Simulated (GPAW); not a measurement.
# MgZnO2 (P3m1) in GPAW: reference runs

Aim: a first look at MgZnO2 with PBE, on the cell as given.

All numbers are computed with GPAW 26.7.0; they aren't measurements. Logs are shortened: lines on timing, memory, paths and dates and some standing lists are left out, and cuts for length are marked. The log counts tension as positive stress, the text compression.

## 1. The structure

It takes space group P3m1 (No. 156, trigonal). Conventional cell: a = 3.306 Å, b = 3.306 Å, c = 5.209 Å, α = 90.00°, β = 90.00°, γ = 120.00°. Zn (site symmetry 3m) has 4 O at 2.01 Å as nearest neighbours. Mg (site symmetry 3m) is surrounded by 4 O at 1.99 to 2.01 Å. O (site symmetry 3m) is surrounded by 3 Mg at 1.99 Å and 1 Zn at 2.01 Å. O (site symmetry 3m) has 3 Zn at 2.01 Å and 1 Mg at 2.01 Å as nearest neighbours.

The cell comes from a database or a generator and needn't be the stable form of this composition.

## 2. Single point, PBE

File run.py:

```python
from ase import Atoms
from ase.dft.bandgap import bandgap
from ase.io import write
from ase.units import Bohr, GPa
from gpaw import GPAW, PW
from gpaw.elf import elf_from_dft_calculation

atoms = Atoms(['Zn', 'Mg', 'O', 'O'],
              cell=[[3.3057012125, 0.0, 0.0],
                    [-1.6528506062, 2.8628212273, 0.0],
                    [0.0, 0.0, 5.2091]],
              scaled_positions=[[0.6666666667, 0.3333333333, 0.003184],
                                [0.3333333333, 0.6666666667, 0.49674],
                                [0.6666666667, 0.3333333333, 0.389344],
                                [0.3333333333, 0.6666666667, 0.882732]],
              pbc=True)

calc = GPAW(mode=PW(800),
            xc='PBE',
            kpts={'size': (9, 9, 5), 'gamma': True},
            occupations={'name': 'fermi-dirac', 'width': 0.05},
            nbands=30,
            convergence={'density': 1e-05, 'energy': 1e-05},
            maxiter=150,
            txt='gpaw.txt')
atoms.calc = calc
energy = atoms.get_potential_energy()
forces = atoms.get_forces()
stress = atoms.get_stress()
calc.write('gs.gpw')
write('result.traj', atoms)
print(f'Energy: {energy:.6f} eV')
print('Forces (eV/A):')
print(forces.round(4))
print('Stress (GPa):', (stress / GPa).round(3))
print('Fermi level:', round(calc.get_fermi_level(), 4), 'eV')
print(f'Gap: {bandgap(calc)[0]:.4f} eV, direct: {bandgap(calc, direct=True)[0]:.4f} eV')

# fields on the real-space grid
write('density.cube', atoms, data=calc.get_pseudo_density() * Bohr**3)
write('potential.cube', atoms, data=calc.get_electrostatic_potential())
write('elf.cube', atoms, data=elf_from_dft_calculation(calc).data)
```

Potentials or basis: GPAW PAW data sets (gpaw-data 1.2.1), pw.

Launch:

```
$ OMP_NUM_THREADS=1 python run.py
```

gpaw.txt:

```text
__  _  _
 | _ |_)|_||  |
 |__||  | ||/\| - 26.7.0

Input parameters:
  mode=PW(ecut=800.0),
  convergence={'density': 1e-05, 'energy': 1e-05},
  kpts=MonkhorstPack(size=(9, 9, 5), gamma=True),
  maxiter=150,
  nbands=30,
  occupations=Occupations(name='fermi-dirac', width=0.05),
  xc=XC(name='PBE')

Diagonalizing LCAO Hamiltonian
Converting LCAO to pw mode

        O

        Mg

           O

           Zn

Atoms  # Å, Bohr magnetons
|   | symbol |         x |        y |        z |    initial magnetic moments |
|---|--------|-----------|----------|----------|-----------------------------|
| 0 |     Zn |  1.652851 | 0.954274 | 0.016586 | ( 0.0000,  0.0000,  0.0000) |
| 1 |     Mg | -0.000000 | 1.908547 | 2.587568 | ( 0.0000,  0.0000,  0.0000) |
| 2 |      O |  1.652851 | 0.954274 | 2.028132 | ( 0.0000,  0.0000,  0.0000) |
| 3 |      O | -0.000000 | 1.908547 | 4.598239 | ( 0.0000,  0.0000,  0.0000) |

Unit cell  # Å
| periodic |         x |        y |        z |  lengths |     angles |
|----------|-----------|----------|----------|----------|------------|
|      yes |  3.305701 | 0.000000 | 0.000000 | 3.305701 |  90.000000 |
|      yes | -1.652851 | 2.862821 | 0.000000 | 3.305701 |  90.000000 |
|      yes |  0.000000 | 0.000000 | 5.209100 | 5.209100 | 120.000000 |

Number of symmetries: 6
Symmetry operations  # r_c * U_cc + t_c -> r_c
|   | kind |            matrix            |
|---|------|------------------------------|
| 0 |  σ   |  1, 1, 0,  0,-1, 0,  0, 0, 1 |
| 1 |  E   |  1, 0, 0,  0, 1, 0,  0, 0, 1 |
| 2 |  C3  |  0, 1, 0, -1,-1, 0,  0, 0, 1 |
| 3 |  σ   |  0,-1, 0, -1, 0, 0,  0, 0, 1 |
| 4 |  σ   | -1, 0, 0,  1, 1, 0,  0, 0, 1 |
| 5 |  C3  | -1,-1, 0,  1, 0, 0,  0, 0, 1 |

BZ-sampling:
  Number of BZ points: 405
  Number of IBZ points: 50

  Monkhorst-Pack size: [9, 9, 5]
  Monkhorst-Pack shift: [0, 0, 0]

K-points  # in reciprocal-cell coordinates
|     |                                coordinates |     weight |
|-----|--------------------------------------------|------------|
|   0 | (  0.00000000,   0.00000000,   0.00000000) | 0.00246914 |
|   1 | (  0.00000000,   0.00000000,   0.20000000) | 0.00493827 |
|   2 | (  0.00000000,   0.00000000,   0.40000000) | 0.00493827 |
|   3 | (  0.11111111,   0.00000000,  -0.40000000) | 0.01481481 |
|   4 | (  0.11111111,   0.00000000,  -0.20000000) | 0.01481481 |
|   5 | (  0.11111111,   0.00000000,   0.00000000) | 0.01481481 |
|   6 | (  0.11111111,   0.00000000,   0.20000000) | 0.01481481 |
|   7 | (  0.11111111,   0.00000000,   0.40000000) | 0.01481481 |
|   8 | (  0.22222222,  -0.11111111,   0.00000000) | 0.01481481 |
|   9 | (  0.22222222,  -0.11111111,   0.20000000) | 0.02962963 |
| ... |                                            |            |
|  49 | (  0.44444444,   0.44444444,   0.40000000) | 0.02962963 |

Plane wave coefficients: 2575
Cutoff: 800.0 eV

Spin-components: 1 (collinear spins)
Bands:           30
Projectors:      21
Spin-degeneracy: 2
Datatype:        complex128

Parallelization:
  kpt:    1
  domain: 1
  band:   1

Density:
  Valence electrons: 34.0
  Components: 1
  Grid points: [24 24 35]
  Charge: 0.0  # |e|

Potential:
  Grid points: [24 24 35]

species:
  Zn:
    name:    Zinc
    Z:       30.0
    valence: 12
    core:    18
    charge:  0.0  # [|e|]
    compensation charges:
      type: gauss
      rc: 0.37  # [Å]
      lmax: 2
    cutoffs:
      filter: 2.14  # [Å]
      core: 2.28  # [Å]
    projectors
    | kind |    occ | energy [eV] | rcut [Å] |
    |------|--------|-------------|----------|
    |   4s |  2.000 |      -5.977 |    1.286 |
    |   4p |  0.000 |      -1.117 |    1.270 |
    |   3d | 10.000 |     -10.142 |    1.180 |
    |    s |        |      21.234 |    1.286 |
    |    p |        |      26.095 |    1.270 |
    |    d |        |      17.070 |    1.180 |

    Using partial waves for Zn as LCAO basis

  Mg:
    name:    Magnesium
    Z:       12.0
    valence: 10
    core:    2
    charge:  0.0  # [|e|]
    compensation charges:
      type: gauss
      rc: 0.33  # [Å]
      lmax: 2
    cutoffs:
      filter: 1.86  # [Å]
      core: 0.54  # [Å]
    projectors
    | kind |    occ | energy [eV] | rcut [Å] |
    |------|--------|-------------|----------|
    |   2s |  2.000 |     -79.840 |    1.090 |
    |   3s |  2.000 |      -4.705 |    1.090 |
    |   2p |  6.000 |     -46.613 |    1.085 |
    |   3p |  0.000 |      -1.330 |    1.085 |
    |    d |        |       0.000 |    1.037 |

    Using partial waves for Mg as LCAO basis

  O:
    name:    Oxygen
    Z:       8.0
    valence: 6
    core:    2
    charge:  0.0  # [|e|]
    compensation charges:
      type: gauss
      rc: 0.21  # [Å]
      lmax: 2
    cutoffs:
      filter: 1.17  # [Å]
      core: 0.83  # [Å]
    projectors
    | kind |    occ | energy [eV] | rcut [Å] |
    |------|--------|-------------|----------|
    |   2s |  2.000 |     -23.961 |    0.688 |
    |   2p |  4.000 |      -9.029 |    0.598 |
    |    s |        |       3.251 |    0.688 |
    |    p |        |      18.182 |    0.598 |
    |    d |        |       0.000 |    0.619 |

    Using partial waves for O as LCAO basis

Reference energy: -58392.676144  # eV

eigensolver:
  PPCG
  Converge bands: occupied
  niter=2

density mixing:
  MSR1-Mixer
  Pratt-step length: 0.05
  Maximum mixing coefficient: 0.75
  Old densities: 10
  SVD Regularization: 0.005
  Good broyden scale: 1.0
  Trust region scale: 1.0
  Backstep threshold: 4.0
  History deletion threshold: 6.0
  Fourier metric: weight=20.0, sigma=0.015

occupation numbers:
  Fermi-Dirac:
    width: 0.0500  # eV

poisson solver:
  ecut: 6400.0  # eV

xc functional:
  name: PBE with 2 nearest neighbor stencil

convergence criteria:
- Maximum integral of absolute [dens]ity change: 1e-05 electrons / valence electron
- Maximum [total energy] change in last 3 cyles: 1e-05 eV / valence electron
- Maximum integral of absolute [eigenst]ate change: 4e-08 eV^2 / valence electron
maximum number of iterations: 150

SCF iterations
|iter     | |      energy | eigst |  dens |
|---------|-|-------------|-------|-------|
|iter:   1| |  -24.922558 | +0.32 |       |
|iter:   2| |  -23.896803 | -1.52 | -0.95 |
|iter:   3| |  -21.347145 | -0.70 | -1.00 |
|iter:   4| |  -21.345739 | -2.83 | -1.54 |
|iter:   5| |  -21.357042 | -2.54 | -1.79 |
|iter:   6| |  -21.356291 | -4.15 | -2.65 |
|iter:   7| |  -21.356444 | -4.96 | -2.97 |
|iter:   8| |  -21.356507c| -5.35 | -3.30 |
|iter:   9| |  -21.356510c| -6.24 | -3.89 |
|iter:  10| |  -21.356511c| -7.26 | -4.38 |
|iter:  11| |  -21.356511c| -8.65c| -5.09c|

Converged in 11 steps
Energy contributions relative to reference atoms: (reference = -58392.676144)

Energy contributions:
  Kinetic:          29.273983
  Coulomb:         -26.363343
  Zero:              0.402860
  External:          0.000000
  Xc:              -24.670011
  Entropy:          -0.000000
  Spinorbit:         0.000000
  ----------------------------
  Free energy:     -21.356511
  Extrapolated:    -21.356511

dipole moment: (0.026058, -0.015044, -7.933333)  # |e|*Ang

Fermi level: 3.915
Eigenvalues  # (at kpt = [0.000, 0.000, 0.000])
| band index |      eig [eV] | occ [0-2] |
|------------|---------------|-----------|
|          0 |       -69.724 |     2.000 |
|        ... |               |           |
|          9 |        -1.170 |     2.000 |
|         10 |        -1.085 |     2.000 |
|         11 |        -1.085 |     2.000 |
|         12 |         1.791 |     2.000 |
|         13 |         1.791 |     2.000 |
|         14 |         2.808 |     2.000 |
[... 8 lines left out ...]
|         23 |        17.915 |     0.000 |
|         24 |        18.345 |     0.000 |
|        ... |               |           |
|         29 |        22.109 |     0.000 |

Gap: 1.722 eV
Transition (v -> c):
  (s=0, k=0, n=16, [0.00, 0.00, 0.00]) -> (s=0, k=0, n=17, [0.00, 0.00, 0.00])
No difference between direct/indirect transitions

Forces  # eV/Ang
|        x |        y |        z |
|----------|----------|----------|
| -0.00000 |  0.00000 |  0.03346 |  # Zn   0
|  0.00000 | -0.00000 | -0.00581 |  # Mg   1
|  0.00000 |  0.00000 | -0.01849 |  # O    2
| -0.00000 |  0.00000 | -0.00849 |  # O    3

Stress tensor  # eV/Ang^3
|         x |         y |        z |
|-----------|-----------|----------|
|  0.003518 | -0.000000 | 0.000000 |
| -0.000000 |  0.003518 | 0.000000 |
|  0.000000 |  0.000000 | 0.003860 |

# Writing to gs.gpw (mode='')
```

stdout:

```text
Energy: -21.356511 eV
Forces (eV/A):
[[-0.      0.      0.0335]
 [ 0.     -0.     -0.0058]
 [ 0.      0.     -0.0185]
 [-0.      0.     -0.0085]]
Stress (GPa): [ 0.564  0.564  0.618  0.     0.    -0.   ]
Fermi level: 3.9147 eV
Gap: 1.7221 eV, direct: 1.7221 eV
```

Wall time 82 s (1 thread of Arm Neoverse V2, shared host); peak memory 0.25 GiB.

What came out:

* Free energy: -21.3565 eV
* Pressure: -0.6 GPa
* Largest force: 0.033 eV/Å
* Band gap on the k mesh: 1.72 eV, direct

Forces on the atoms (eV/Å):
```
Zn   0.000  0.000  0.033
Mg   0.000  0.000 -0.006
O    0.000  0.000 -0.018
O    0.000  0.000 -0.008
```

Levels at points of the mesh, in eV from the valence-band top:
```tsv
k point	band 13	band 14	band 15	band 16	band 17	band 18	band 19	band 20	band 21	band 22
(0.00, 0.00, 0.00)	-1.21	-1.21	-0.20	0.00	0.00	1.72	6.68	8.81	13.13	13.13
```

As with any semilocal functional, this PBE gap is likely too small.
